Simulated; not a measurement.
**A single-point run on SnS**

The system is SnS, a structure type of another compound, with these elements put in. Wanted, at the geometry given: its forces and stress, its levels, and how its atoms share the electrons.

Method: DFT, r2SCAN, no spin polarisation, plane waves, PAW.

### Step 1. The system as given

It takes space group Pnma (No. 62, orthorhombic). Conventional cell: a = 10.901 Å, b = 4.013 Å, c = 4.256 Å, α = 90.00°, β = 90.00°, γ = 90.00°. S (site symmetry m) is surrounded by 3 Sn at 2.60 to 2.70 Å. Around Sn (site symmetry m) lie 3 S at 2.60 to 2.70 Å.

As a file:

```cif
data_structure
_symmetry_space_group_name_H-M 'P 1'
_symmetry_Int_Tables_number 1
_cell_length_a 10.9007
_cell_length_b 4.0132
_cell_length_c 4.2558
_cell_angle_alpha 90.000
_cell_angle_beta 90.000
_cell_angle_gamma 90.000
_cell_volume 186.18
loop_
_atom_site_label
_atom_site_type_symbol
_atom_site_fract_x
_atom_site_fract_y
_atom_site_fract_z
_atom_site_occupancy
S1 S 0.85550 0.25000 0.48280 1
S2 S 0.64450 0.75000 0.98280 1
S3 S 0.35550 0.25000 0.01720 1
S4 S 0.14450 0.75000 0.51720 1
Sn1 Sn 0.11870 0.25000 0.09880 1
Sn2 Sn 0.38130 0.75000 0.59880 1
Sn3 Sn 0.61870 0.25000 0.40120 1
Sn4 Sn 0.88130 0.75000 0.90120 1
```

It is a restart: the density comes from an earlier run on this cell.

### Step 2. The calculation

input.yaml

```yaml
crystal:
  lattice:
    - [10.900735, 0.0, 0.0]
    - [0.0, 4.013235, 0.0]
    - [0.0, 0.0, 4.255793]
  atoms:
    - { symbol: S, position: [0.8555, 0.25, 0.4828] }
    - { symbol: S, position: [0.6445, 0.75, 0.9828] }
    - { symbol: S, position: [0.3555, 0.25, 0.0172] }
    - { symbol: S, position: [0.1445, 0.75, 0.5172] }
    - { symbol: Sn, position: [0.1187, 0.25, 0.0988] }
    - { symbol: Sn, position: [0.3813, 0.75, 0.5988] }
    - { symbol: Sn, position: [0.6187, 0.25, 0.4012] }
    - { symbol: Sn, position: [0.8813, 0.75, 0.9012] }
  symmetry: { tolerance: 0.0003 }
kpoints:
  mp_grid: { grid: [3, 6, 6], shift: [0, 0, 0] }
  band_path:
    path:
      - [0.0, 0.0, 0.0]
      - [0.5, 0.0, 0.0]
      - [0.5, 0.5, 0.0]
      - [0.0, 0.5, 0.0]
      - [0.0, 0.0, 0.0]
      - [0.0, 0.0, 0.5]
      - [0.5, 0.0, 0.5]
      - [0.5, 0.5, 0.5]
      - [0.0, 0.5, 0.5]
      - [0.0, 0.0, 0.5]
      - [0.5, 0.0, 0.0]
    npoints: 6
magnetization:
  spin_polarized: false
scf:
  occupations: { method: fermi_dirac }
  lower_state_search: "off"
  max_iter: 200
hamiltonian:
  pseudopotentials: { kind: paw }
  xc: r2scan
basis:
  ecutwfc: 500
  fft_grid_basis: typed
output:
  forces: true
  stress: true
  eigenvalues: true
  bader: true
  populations: true
  elf: true
  write_potential: true
  volumetric_format: npy
  dos:
    e_range: [-12, 8]
    de: 0.05
    projected: { site_lists: { S: [S], Sn: [Sn] } }
checkpoint:
  read: saved_state
```

**Question.** What will these runs give? Wanted: largest force; pressure; gap; least direct gap; Bader charges.

The runs gave:

| quantity | value |
| --- | --- |
| largest force | 0.226 eV/Å on S |
| pressure | 2.1 GPa |
| formation energy (elements from separate runs) | -0.46 eV/atom |
| gap (mesh and path) | 0.85 eV, indirect |
| least direct gap | 1.13 eV |
| Bader charges | S -1.03, Sn +1.03 e |

In words: The levels show a gap of 0.85 eV, with the least direct gap at 1.13 eV; within 0.7 eV of the edges the states project mainly on S p (53 %), Sn s (32 %) and Sn p (13 %) below and Sn p (63 %) and S p (13 %) above. Gaps from semilocal functionals tend to lie below the measured ones. With forces up to 0.23 eV/Å (on S), a relaxation would move the atoms. The pressure of 2.1 GPa says the cell is too small, and unequal principal stresses would change its shape. Against the elements' reference phases (alpha-S8 (Fddd), alpha-Sn (diamond); separate runs with the same functional) the formation energy is -0.46 eV per atom, so it is bound against them, though other compounds may compete.

Against the measured gap of SnS, 1.09 eV (indirect; 300 K; “Linear dichroism of the optical properties of SnS and SnSe van der Waals crystals”, 2024, arxiv:2409.17412), the calculated 0.85 eV is off by -21.6 %. 2 values of this kind are on record (1.09 to 1.16 eV); this one was drawn at random. The calculation is for zero temperature, without spin-orbit coupling, at a pressure of 2.1 GPa, and reads a Kohn-Sham gap on the points sampled.

**Sources of the measured values.**

“Linear dichroism of the optical properties of SnS and SnSe van der Waals crystals”, 2024, arxiv:2409.17412 reports, for a bulk crystal of SnS at 300 K: band gap 1.09 eV (indirect).

Timing: the run behind this (8 atoms in its input) took 86 s of wall time on one thread (processor not recorded). The program was a development build.
